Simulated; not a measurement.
**CdO: a listed cell, distorted in several ways**

A set of self-consistent runs on CdO under further strains and shifts, distortions that keep the symmetry, other functionals, to map its energy surface near the listed cell.

Method: DFT PBEsol, scalar-relativistic, plane waves, PAW.

## 1. The structure to begin with

Symmetry: P6_3mc, No. 186, hexagonal system. Conventional cell: a = 3.644 Å, b = 3.644 Å, c = 5.728 Å, α = 90.00°, β = 90.00°, γ = 120.00°. Around Cd (site symmetry 3m) lie 4 O at 2.20 to 2.22 Å. O (site symmetry 3m) has 4 Cd at 2.20 to 2.22 Å as nearest neighbours.

Coordinates:

```cif
data_structure
_symmetry_space_group_name_H-M 'P6_3mc'
_symmetry_Int_Tables_number 186
_cell_length_a 3.6439
_cell_length_b 3.6439
_cell_length_c 5.7285
_cell_angle_alpha 90.000
_cell_angle_beta 90.000
_cell_angle_gamma 120.000
_cell_volume 65.87
loop_
_atom_site_label
_atom_site_type_symbol
_atom_site_symmetry_multiplicity
_atom_site_Wyckoff_symbol
_atom_site_fract_x
_atom_site_fract_y
_atom_site_fract_z
_atom_site_occupancy
Cd1 Cd 2 b 0.66667 0.33333 0.49866 1
O1 O 2 b 0.66667 0.33333 0.88624 1
```

The structure comes from the Materials Project (structure only).

## 2. Strain and moves within the space group

The change: strain xx, yy, zz, yz, xz, xy = +0.5, +0.5, -5.5, +0.0, +0.0, +0.0 %; atoms moved by 0.06 Å root mean square, at most 0.06 Å.

input.yaml

```yaml
crystal:
  lattice:
    - [3.663061498, 0.0, 0.0]
    - [-1.831530749, 3.1723043129, 0.0]
    - [0.0, 0.0, 5.4149163424]
  atoms:
    - { symbol: Cd, position: [0.66666667, 0.33333333, 0.4881875632] }
    - { symbol: Cd, position: [0.33333333, 0.66666667, 0.9881875632] }
    - { symbol: O, position: [0.66666667, 0.33333333, 0.8967124368] }
    - { symbol: O, position: [0.33333333, 0.66666667, 0.3967124368] }
basis:
  ecutwfc: 420
kpoints:
  mp_grid: { grid: [15, 15, 8] }
hamiltonian:
  xc: pbesol
scf:
  occupations: { method: gaussian, width: 0.1 }
output:
  forces: true
  stress: true
  eigenvalues: true
  populations: true
```

The run is started by

```sh
$ dft run input.yaml --threads 1 --pin off --max-ram 1331MiB --backend cpu --events-out ev --progress --plain --runs-dir out
```

What it wrote, cut to the lines that bear on the results:

```text
Warning: RAYON_NUM_THREADS=1 ignored (pool sized by the plan → 1); use --threads N
[...]
Pseudopotentials: kind: paw
Pseudopotential: Cd, paw, valence charge 20, recommended cutoff 420 eV (normal), Cd.paw
Pseudopotential: O, paw, valence charge 6, recommended cutoff 420 eV (normal), O.paw
Functional definition: PBEsol
[...]
Crystal: 4 atoms, lattice volume = 62.923 Å³
Basis set: ecut = 420 eV, 1207 PW (Γ), exchange–correlation on 50×50×80 points (8 copies of the dense FFT grid, shifted against one another)
Bands: 32, of which v1, the nominal top of the filled ones, is band 26 counted from 1 (25 counted from 0)
Symmetry: 12 space group operations
Space group: P63mc (ITA 186), of the structure as read, at distance tolerance 4.0e-5 Å
k-points: 135 of 1800 (time reversal used)
[...]
SCF iter   1: F=—  HF=-17488.778586 eV  |F-HF|=—  |Δ(HF+E_count)|=         —  Δρ=1.49e-2  dr2=1.24e-1  ethr=1.77e-3  ⟨swp⟩=5.5  Hψ=15872  notcnv=0  defer=13
[...]
SCF iter   7: F=-17488.748983 eV  HF=-17488.748983 eV  |F-HF|=2.56e-8  |Δ(HF+E_count)|=   4.25e-7  Δρ=4.10e-6  dr2=1.54e-8  ethr=1.92e-10  ⟨swp⟩=8.1  Hψ=18210  notcnv=0
[...]
SCF converged after 7 iterations
Free energy (F): -17488.748983 eV
[...]
E sigma→0 (E₀):  -17488.748898 eV
Entropy (-TS):   -0.000169 eV (-0.042 meV/atom)
Fermi energy:    9.358554 eV
[...]
--- Forces (eV/Å), atoms counted from 1 ---
  atom   1  Cd    -0.00000000    -0.00000000    -0.03876476
  atom   2  Cd     0.00000000     0.00000000    -0.03876476
  atom   3  O      0.00000000     0.00000000     0.03878782
  atom   4  O      0.00000000    -0.00000000     0.03878782
[...]
--- Stress (GPa, compression-positive) ---
        1.227309       0.000000      -0.000000
        0.000000       1.227309       0.000000
       -0.000000       0.000000       2.035419
  P = ⅓ Tr σ = 1.4967 GPa (14.967 kbar)
--- Band table (eV; the first three rows and the last of 135) ---
[...]
--- Löwdin populations: 4 sites ---
  site symbol       q [e]
     0     Cd     18.6202
     1     Cd     18.6202
     2      O      7.1764
     3      O      7.1764
  spilling = 0.007822 (of n_electrons = 52.000000)
```

It took 44 s on 1 thread of an x86-64 CPU, shared host; peak memory 0.46 GiB.

By site:

| atom | Löwdin electrons |
| --- | --- |
| Cd1 | 18.62 |
| Cd2 | 18.62 |
| O3 | 7.18 |
| O4 | 7.18 |

The Löwdin counts miss 0.41 of the 52 electrons, which the atomic orbitals do not span, so they are no charges.

## 3. Functional and cell changed: LDA

The change: strain xx, yy, zz, yz, xz, xy = +5.8, +5.8, +2.8, +0.0, +0.0, +0.0 %; atoms moved by 0.06 Å root mean square, at most 0.06 Å.

input.yaml, as its differences from that of step 2:

```diff
@@ -2,5 +2,5 @@
   lattice:
-    - [3.663061498, 0.0, 0.0]
-    - [-1.831530749, 3.1723043129, 0.0]
-    - [0.0, 0.0, 5.4149163424]
+    - [3.855787084, 0.0, 0.0]
+    - [-1.9278935421, 3.3392095664, 0.0]
+    - [0.0, 0.0, 5.8897512192]
   atoms:
@@ -15,3 +15,3 @@
 hamiltonian:
-  xc: pbesol
+  xc: lda
 scf:
@@ -22,2 +22 @@
   eigenvalues: true
-  populations: true
```

The run is started by

```sh
$ dft run input.yaml --threads 1 --pin off --max-ram 1331MiB --backend cpu --events-out ev --progress --plain --runs-dir out
```

What it wrote, cut to the lines that bear on the results:

```text
Warning: RAYON_NUM_THREADS=1 ignored (pool sized by the plan → 1); use --threads N
[...]
[... 3 set-up lines as earlier in the session ...]
Functional definition: SPW92
[...]
Crystal: 4 atoms, lattice volume = 75.832 Å³
Basis set: ecut = 420 eV, 1495 PW (Γ)
Bands: 32, of which v1, the nominal top of the filled ones, is band 26 counted from 1 (25 counted from 0)
[... 1 set-up line as earlier in the session ...]
Space group: P63mc (ITA 186), of the structure as read, at distance tolerance 4.2e-5 Å
k-points: 135 of 1800 (time reversal used)
[...]
SCF iter   1: F=—  HF=-17344.429187 eV  |F-HF|=—  |Δ(HF+E_count)|=         —  Δρ=2.02e-2  dr2=3.08e-1  ethr=1.77e-3  ⟨swp⟩=5.5  Hψ=16564  notcnv=0
[...]
SCF iter   7: F=-17344.358364 eV  HF=-17344.358364 eV  |F-HF|=9.62e-9  |Δ(HF+E_count)|=   3.48e-7  Δρ=7.57e-6  dr2=4.16e-8  ethr=1.92e-10  ⟨swp⟩=8.0  Hψ=16492  notcnv=0
[...]
SCF converged after 7 iterations
Free energy (F): -17344.358364 eV
[...]
E sigma→0 (E₀):  -17344.358268 eV
Entropy (-TS):   -0.000191 eV (-0.048 meV/atom)
Fermi energy:    6.281119 eV
[...]
--- Forces (eV/Å), atoms counted from 1 ---
  atom   1  Cd     0.00000000     0.00000000     0.21688628
  atom   2  Cd     0.00000000    -0.00000000     0.21688628
  atom   3  O     -0.00000000     0.00000000    -0.21687786
  atom   4  O     -0.00000000    -0.00000000    -0.21687786
[...]
--- Stress (GPa, compression-positive) ---
      -15.810360      -0.000000       0.000000
        0.000000     -15.810360       0.000000
        0.000000      -0.000000     -13.990851
  P = ⅓ Tr σ = -15.2039 GPa (-152.039 kbar)
--- Band table (eV; the first three rows and the last of 135) ---
[...]
```

Wall time 39 s (1 thread of an x86-64 CPU, shared host); peak memory 0.5 GiB.

## 4. Again, with xc_grid 4, chi_scale 0.3

input.yaml, as its differences from that of step 3:

```diff
@@ -12,2 +12,3 @@
   ecutwfc: 420
+  xc_grid: 4
 kpoints:
@@ -18,5 +19,6 @@
   occupations: { method: gaussian, width: 0.1 }
+  initial_density: { chi_scale: 0.3 }
 output:
   forces: true
+  eigenvalues: true
   stress: true
-  eigenvalues: true
```

The run is started by

```sh
$ dft run input.yaml --threads 1 --pin off --max-ram 1331MiB --backend cpu --events-out ev --progress --plain --runs-dir out
```

What it wrote, cut to the lines that bear on the results:

```text
Warning: RAYON_NUM_THREADS=1 ignored (pool sized by the plan → 1); use --threads N
[...]
[... 4 set-up lines as earlier in the session ...]
[...]
Crystal: 4 atoms, lattice volume = 75.832 Å³
Basis set: ecut = 420 eV, 1495 PW (Γ), exchange–correlation on 108×108×160 points (64 copies of the dense FFT grid, shifted against one another)
Bands: 32, of which v1, the nominal top of the filled ones, is band 26 counted from 1 (25 counted from 0)
[... 2 set-up lines as earlier in the session ...]
k-points: 135 of 1800 (time reversal used)
[...]
SCF iter   1: F=—  HF=-17395.120808 eV  |F-HF|=—  |Δ(HF+E_count)|=         —  Δρ=4.87e-1  dr2=2.17e2  ethr=3.10e-3  ⟨swp⟩=5.9  Hψ=18282  notcnv=0
[...]
SCF iter  10: F=-17344.358369 eV  HF=-17344.358369 eV  |F-HF|=5.85e-9  |Δ(HF+E_count)|=   3.45e-8  Δρ=5.70e-6  dr2=3.32e-8  ethr=1.92e-10  ⟨swp⟩=10.6  Hψ=19676  notcnv=0
[...]
SCF converged after 10 iterations
Free energy (F): -17344.358369 eV
[...]
E sigma→0 (E₀):  -17344.358273 eV
Entropy (-TS):   -0.000191 eV (-0.048 meV/atom)
Fermi energy:    6.281114 eV
[...]
--- Forces (eV/Å), atoms counted from 1 ---
  atom   1  Cd    -0.00000000     0.00000000     0.21673861
  atom   2  Cd     0.00000000    -0.00000000     0.21673861
  atom   3  O      0.00000000     0.00000000    -0.21694027
  atom   4  O      0.00000000    -0.00000000    -0.21694027
[...]
--- Stress (GPa, compression-positive) ---
      -15.810077       0.000000       0.000000
        0.000000     -15.810077      -0.000000
        0.000000      -0.000000     -13.990860
  P = ⅓ Tr σ = -15.2037 GPa (-152.037 kbar)
--- Band table (eV; the first three rows and the last of 135) ---
[...]
```

Run time: 55 s. Hardware: 1 thread of an x86-64 CPU, shared host; peak memory 0.5 GiB.

| run | ending | energy change | pressure (GPa) | gap (eV) | force (eV/Å) | cycles | time |
| --- | --- | --- | --- | --- | --- | --- | --- |
| step 3 | converged | 0 | -15.2 | 0.00 | 0.22 | 7 | 39 s |
| variant | converged | 0.0 meV/atom | -15.2 | 0.00 | 0.22 | 10 | 55 s |

Changing the numerical grids and start leaves the energy as it was (0.0 meV/atom). Cost: 10 SCF cycles against 7, 55 s against 39 s.

## 5. Strain and moves within the space group

Against the listed cell: strain xx, yy, zz, yz, xz, xy = -5.0, -5.0, +4.0, +0.0, +0.0, +0.0 %; atoms moved by 0.10 Å root mean square, at most 0.10 Å.

input.yaml

```yaml
crystal:
  lattice:
    - [3.4630116837, 0.0, 0.0]
    - [-1.7315058419, 2.9990560918, 0.0]
    - [0.0, 0.0, 5.9596961323]
  atoms:
    - { symbol: Cd, position: [0.66666667, 0.33333333, 0.5161181147] }
    - { symbol: Cd, position: [0.33333333, 0.66666667, 1.0161181147] }
    - { symbol: O, position: [0.66666667, 0.33333333, 0.8687818853] }
    - { symbol: O, position: [0.33333333, 0.66666667, 0.3687818853] }
basis:
  ecutwfc: 420
kpoints:
  mp_grid: { grid: [15, 15, 8] }
hamiltonian:
  xc: pbesol
scf:
  occupations: { method: gaussian, width: 0.1 }
output:
  forces: true
  stress: true
  eigenvalues: true
```

The run is started by

```sh
$ dft run input.yaml --threads 1 --pin off --max-ram 1331MiB --backend cpu --events-out ev --progress --plain --runs-dir out
```

What it wrote, cut to the lines that bear on the results:

```text
Warning: RAYON_NUM_THREADS=1 ignored (pool sized by the plan → 1); use --threads N
[...]
[... 4 set-up lines as earlier in the session ...]
[...]
Crystal: 4 atoms, lattice volume = 61.896 Å³
Basis set: ecut = 420 eV, 1189 PW (Γ), exchange–correlation on 48×48×80 points (8 copies of the dense FFT grid, shifted against one another)
Bands: 32, of which v1, the nominal top of the filled ones, is band 26 counted from 1 (25 counted from 0)
[... 2 set-up lines as earlier in the session ...]
k-points: 135 of 1800 (time reversal used)
[...]
SCF iter   1: F=—  HF=-17488.688542 eV  |F-HF|=—  |Δ(HF+E_count)|=         —  Δρ=1.44e-2  dr2=1.15e-1  ethr=1.77e-3  ⟨swp⟩=5.3  Hψ=15684  notcnv=0  defer=13
[...]
SCF iter   7: F=-17488.661209 eV  HF=-17488.661209 eV  |F-HF|=1.45e-8  |Δ(HF+E_count)|=   2.92e-7  Δρ=3.80e-6  dr2=1.07e-8  ethr=1.92e-10  ⟨swp⟩=7.4  Hψ=16902  notcnv=0
[...]
SCF converged after 7 iterations
Free energy (F): -17488.661209 eV
[...]
E sigma→0 (E₀):  -17488.661119 eV
Entropy (-TS):   -0.000182 eV (-0.045 meV/atom)
Fermi energy:    9.682063 eV
[...]
--- Forces (eV/Å), atoms counted from 1 ---
  atom   1  Cd     0.00000000    -0.00000000    -0.42531321
  atom   2  Cd    -0.00000000     0.00000000    -0.42531321
  atom   3  O     -0.00000000    -0.00000000     0.42532017
  atom   4  O      0.00000000     0.00000000     0.42532017
[...]
--- Stress (GPa, compression-positive) ---
        3.654937      -0.000000       0.000000
       -0.000000       3.654937       0.000000
        0.000000       0.000000       5.126552
  P = ⅓ Tr σ = 4.1455 GPa (41.455 kbar)
--- Band table (eV; the first three rows and the last of 135) ---
[...]
```

Run time: 31 s. Hardware: 1 thread of an x86-64 CPU, shared host; peak memory 0.47 GiB.

## 6. A distortion that keeps the symmetry

Against the listed cell: strain xx, yy, zz, yz, xz, xy = +0.1, +0.1, +3.1, +0.0, +0.0, +0.0 %; atoms moved by 0.06 Å root mean square, at most 0.06 Å.

input.yaml

```yaml
crystal:
  lattice:
    - [3.6476113848, 0.0, 0.0]
    - [-1.8238056925, 3.1589241224, 0.0]
    - [0.0, 0.0, 5.9061919973]
  atoms:
    - { symbol: Cd, position: [0.66666667, 0.33333333, 0.5091354768] }
    - { symbol: Cd, position: [0.33333333, 0.66666667, 1.0091354768] }
    - { symbol: O, position: [0.66666667, 0.33333333, 0.8757645232] }
    - { symbol: O, position: [0.33333333, 0.66666667, 0.3757645232] }
basis:
  ecutwfc: 420
kpoints:
  mp_grid: { grid: [15, 15, 8] }
hamiltonian:
  xc: pbesol
scf:
  occupations: { method: gaussian, width: 0.1 }
output:
  forces: true
  stress: true
  eigenvalues: true
```

The run is started by

```sh
$ dft run input.yaml --threads 1 --pin off --max-ram 1331MiB --backend cpu --events-out ev --progress --plain --runs-dir out
```

What it wrote, cut to the lines that bear on the results:

```text
Warning: RAYON_NUM_THREADS=1 ignored (pool sized by the plan → 1); use --threads N
[...]
[... 4 set-up lines as earlier in the session ...]
[...]
Crystal: 4 atoms, lattice volume = 68.054 Å³
Basis set: ecut = 420 eV, 1315 PW (Γ), exchange–correlation on 50×50×80 points (8 copies of the dense FFT grid, shifted against one another)
Bands: 32, of which v1, the nominal top of the filled ones, is band 26 counted from 1 (25 counted from 0)
[... 1 set-up line as earlier in the session ...]
Space group: P63mc (ITA 186), of the structure as read, at distance tolerance 4.1e-5 Å
k-points: 135 of 1800 (time reversal used)
[...]
SCF iter   1: F=—  HF=-17488.702225 eV  |F-HF|=—  |Δ(HF+E_count)|=         —  Δρ=1.51e-2  dr2=1.42e-1  ethr=1.77e-3  ⟨swp⟩=5.3  Hψ=15920  notcnv=0  defer=10
[...]
SCF iter   7: F=-17488.669819 eV  HF=-17488.669819 eV  |F-HF|=2.11e-8  |Δ(HF+E_count)|=   4.06e-7  Δρ=4.16e-6  dr2=1.43e-8  ethr=1.92e-10  ⟨swp⟩=7.8  Hψ=16743  notcnv=0
[...]
SCF converged after 7 iterations
Free energy (F): -17488.669819 eV
[...]
E sigma→0 (E₀):  -17488.669724 eV
Entropy (-TS):   -0.000190 eV (-0.048 meV/atom)
Fermi energy:    8.142434 eV
[...]
--- Forces (eV/Å), atoms counted from 1 ---
  atom   1  Cd     0.00000000    -0.00000000    -0.37760279
  atom   2  Cd    -0.00000000     0.00000000    -0.37760279
  atom   3  O     -0.00000000     0.00000000     0.37762332
  atom   4  O      0.00000000    -0.00000000     0.37762332
[...]
--- Stress (GPa, compression-positive) ---
       -5.762417      -0.000000      -0.000000
       -0.000000      -5.762417       0.000000
       -0.000000       0.000000      -2.921398
  P = ⅓ Tr σ = -4.8154 GPa (-48.154 kbar)
--- Band table (eV; the first three rows and the last of 135) ---
[...]
```

Wall time 37 s (1 thread of an x86-64 CPU, shared host); peak memory 0.48 GiB.

## 7. All points side by side

| step | case | energy (meV/atom) | pressure (GPa) | largest force (eV/Å) | gap on the mesh (eV) |
| --- | --- | --- | --- | --- | --- |
| 2 | strain and moves within the space group | +0.0 | 1.5 | 0.04 | 0.00 |
| 3 | functional and cell changed: LDA | n/a | -15.2 | 0.22 | 0.00 |
| 5 | strain and moves within the space group | +21.9 | 4.1 | 0.43 | 0.00 |
| 6 | a distortion that keeps the symmetry | +19.8 | -4.8 | 0.38 | 0.00 |

Energies are counted from step 2, with the smearing taken to zero. Other atoms or functionals have another zero of energy (n/a). A gap of 0.00 means none on the mesh at this level.

What this shows: Among the distorted cells of the listed formula and level the largest force, 0.43 eV/Å, comes in step 5, shared by 4 atoms. The distorted cells of the listed formula and level show no gap on the mesh. Spin polarisation was off, so a magnetic state was not tested.
